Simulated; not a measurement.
# NiO2: band structure with r2SCAN

Crystal: NiO2.

```
Ni O
1.0
     1.40213    0.80952    6.97429
    -1.40213    0.80952    6.97429
     0.00000   -1.61904    6.97429
Ni O
1 2
Direct
  0.00000 0.00000 0.00000
  0.37879 0.37879 0.37879
  0.62121 0.62121 0.62121
```

The cell comes from a database or a generator and needn't be the stable form of this composition.

```json
{
 "Program": "unnamed code",
 "Task": "band structure",
 "Functional": "r2SCAN",
 "Potentials or basis": "all-electron LAPW, scalar-relativistic",
 "Cutoff": "439 eV (chosen from the basis error)",
 "Basis error allowed": "0.002 eV/atom",
 "k mesh": "11 × 11 × 11",
 "Occupations": "fermi-dirac, width 0.05 eV",
 "Spin": "collinear spin, ferromagnetic start",
 "Starting moments": "[1.0, 0.0, 0.0] μB"
}
```

* Pressure: -4.2 GPa
* Largest force: 0.453 eV/Å
* Band gap on the k mesh: 1.78 eV, indirect (least direct gap 2.02 eV)
* Band gap along the path: 1.81 eV, indirect (least direct gap 2.01 eV)
* Net moment: 0.00 μB per cell
* Absolute moment: 0.00 μB per cell

Forces on the atoms (eV/Å):
```
Ni   0.000  0.000  0.000
O    0.000  0.000 -0.453
O    0.000  0.000  0.453
```

Stress tensor (GPa, compression positive):
```
-4.80  0.00  0.00
 0.00 -4.80  0.00
 0.00  0.00 -2.94
```

Levels at the corners of the path, in eV from the valence-band top:
Spin up:
| point | band 15 | band 16 | band 17 | band 18 | band 19 | band 20 |
| --- | --- | --- | --- | --- | --- | --- |
| Γ | -0.61 | -0.61 | -0.12 | 2.91 | 2.91 | 8.09 |
| L | -1.51 | -1.41 | -0.91 | 2.25 | 2.80 | 13.35 |
| B1 | -1.77 | -0.69 | -0.61 | 2.16 | 2.18 | 15.30 |
Spin down:
| point | band 14 | band 15 | band 16 | band 17 | band 18 | band 19 | band 20 | band 21 |
| --- | --- | --- | --- | --- | --- | --- | --- | --- |
| Γ | -0.90 | -0.61 | -0.61 | -0.12 | 2.91 | 2.91 | 8.09 | 11.58 |
| L | -1.72 | -1.51 | -1.41 | -0.91 | 2.25 | 2.80 | 13.35 | 13.76 |
| B1 | -2.37 | -1.77 | -0.69 | -0.61 | 2.16 | 2.18 | 15.30 | 15.69 |

It took 4.3 min on 4 threads of Intel(R) Xeon(R) Processor @ 2.50GHz (Skylake/Cascade Lake) (shared host), peak memory 1.3 GiB.

Caveat: the starting moments weren't kept. r2SCAN opens gaps a little over a GGA but as a rule still falls short of measured ones.
